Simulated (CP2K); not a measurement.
Runs of CP2K 2026.2 on Ge2Mo. Symmetry: I4/mmm, No. 139, tetragonal system. Conventional cell: a = 3.320 Å, b = 3.320 Å, c = 8.186 Å, α = 90.00°, β = 90.00°, γ = 90.00°. Mo (site symmetry 4/mmm) is surrounded by 10 Ge at 2.70 to 2.77 Å. Ge (site symmetry 4mm) has 5 Ge at 2.65 to 2.76 Å and 5 Mo at 2.70 to 2.77 Å as nearest neighbours. The cell comes from a database or a generator and needn't be the stable form of this composition.

```tsv
task	level	potentials or basis	cell	k mesh	smearing	EPS_DEFAULT	k points reduced by the point group	NGRIDS	points a segment of the path (NPOINTS)	bands added on the path	gap on the mesh (eV)	pressure (GPa)	largest force (eV/Å)
band structure	r2SCAN	POTENTIAL_UZH Mo GTH-SCAN-q14, Ge GTH-SCAN-q4; TZVP-MOLOPT-SCAN-GTH basis	as given	11 × 11 × 11	fermi-dirac 0.05 eV	1.0E-9	yes	5	10	2	none	-5.2	(a)
band structure	LDA	GTH_POTENTIALS Mo GTH-PADE-q14, Ge GTH-PADE-q4; TZVP-MOLOPT-PBE-GTH basis	as given	11 × 11 × 11	fermi-dirac 0.05 eV	1.0E-9	yes	4	8	6	none	-6.4	-
relaxation of cell and atoms	LDA	GTH_POTENTIALS Mo GTH-PADE-q14, Ge GTH-PADE-q4; TZVP-MOLOPT-PBE-GTH basis	relaxed	9 × 9 × 9	fermi-dirac 0.1 eV	1.0E-9	-	4	-	-	none	0.0	0.01
band structure	SCAN	POTENTIAL_UZH Mo GTH-SCAN-q14, Ge GTH-SCAN-q4; TZVP-MOLOPT-SCAN-GTH basis	as given	11 × 11 × 11	fermi-dirac 0.05 eV	1.0E-10	yes	4	10	4	none	-5.2	0.13
relaxation of cell and atoms	LDA	GTH_POTENTIALS Mo GTH-PADE-q14, Ge GTH-PADE-q4; TZVP-MOLOPT-PBE-GTH basis	relaxed	9 × 9 × 9	fermi-dirac 0.01 eV	1.0E-10	-	5	-	-	none	0.0	0.01
```

Alike in all rows: no spin polarisation.

Fill in the values left out.

(a) 0.04.

Caveats: the basis of atomic orbitals isn't converged, which shifts pressures, moduli and gaps; more than 0.5 GPa of stress was left at the end, so the final cell isn't listed (some runs).

A k mesh can miss the band edges, and the runs leave out spin-orbit coupling on Ge, Mo.

A gap of «none» marks a metal or a gap under the smearing width.

Not every run made on this cell is shown here.

Wall-clock times with 3 atoms in the input: LDA band structure, 1.9 min; r2SCAN band structure, 3.3 min; SCAN band structure, 4.1 min; LDA cell relaxation (2 runs), 8.2 to 17 min each. They ran on one thread of various AMD EPYC and Arm Neoverse processors. Launch command of the longest: `OMP_NUM_THREADS=1 cp2k.psmp -i ge2mo_vcrelax.inp -o ge2mo_vcrelax.out`. Each time covers all that its run computed. The hosts were shared with other jobs.
